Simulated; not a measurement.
# LaAl2Ge2

Computed with an electronic-structure code (plane waves, PAW, 500 eV cutoff): r²SCAN, scalar-relativistic, no spin polarisation, Γ-centred 8×8×4 mesh, 0.05 eV Gaussian smearing. The datasets are the program's generated set soft_2.

```
La Al Ge
1.0
     4.27690    0.00000    0.00000
    -2.13845    3.70390    0.00000
     0.00000    0.00000    7.08588
La Al Ge
1 2 2
Cartesian
  0.0000 0.0000 0.0000
  0.0000 2.4693 4.5006
  2.1384 1.2346 2.5852
  0.0000 2.4693 1.9326
  2.1384 1.2346 5.1533
```

The chain of runs began from a cell as deposited in COD, expanded in volume.

Cell and atoms are those of this level's equilibrium.

Path: Γ–M–K–Γ–A–L–H–A | L–M | H–K, with Γ = (0.000, 0.000, 0.000), M = (0.500, 0.000, 0.000), K = (0.333, 0.333, 0.000), A = (0.000, 0.000, 0.500), L = (0.500, 0.000, 0.500), H = (0.333, 0.333, 0.500) in reciprocal vectors of the calculation's cell.

Levels between -3 and 5 eV from the Fermi level at the path's named points:
```tsv
point	below E_F (eV)	above E_F (eV)
Γ	-2.49 -2.49 -0.84 -0.74 -0.74 -0.25	0.37 1.04 1.04 1.60 1.60 1.63 1.63 1.70 1.78 2.20 2.38 2.38 2.81 3.07 3.07
M	-2.91 -2.43 -1.02	1.39 1.77 1.83 1.86 2.00 2.04 2.09 2.11 3.04 3.15 3.64 4.34 4.43 4.83
K	-2.71 -2.71 -2.51	1.42 1.55 1.55 1.92 1.92 1.99 2.10 2.32 2.32 2.51 3.04 3.12 3.12
A	-2.83 -1.99 -1.99 -1.74 -1.74 -0.52	0.50 0.74 0.74 1.81 1.81 1.97 2.00 2.00 2.20 2.64 3.15 3.36 3.36 4.43 4.43 4.85 4.85
L	-1.59 -1.32 -0.84 -0.07	1.50 1.86 2.02 2.04 2.10 2.10 2.26 2.29 2.47 2.64 3.68 4.34
H	-2.72 -2.72	0.62 0.62 1.62 1.90 1.90 1.92 2.10 2.23 2.23 3.15 3.90 4.33 4.33
```

Task: By these bands, is it a metal or an insulator, and if it has a gap, where are the band edges on this path?

Result: A metal: bands cross the Fermi level.

With 45 valence electrons in the calculation's cell and no magnetic order, the bands, two electrons each, can't all be full or empty: band theory demands a metal. (Only strong correlation, outside this picture, could make a Mott insulator of it.)

Scalar-relativistic only: spin–orbit splittings of the heavy atoms' levels are missing. Spin polarisation wasn't tried.

The r2SCAN single point behind this (5 atoms in its input) took 35 s on 4 threads of Arm Neoverse V1, with a peak memory of 0.89 GiB. Command: `dft run input.yaml --threads 4 --pin off --max-ram 8192MiB --backend cpu --events-out ev --progress --plain --runs-dir out`. The host was shared, so the time is rough. The program was a development build.
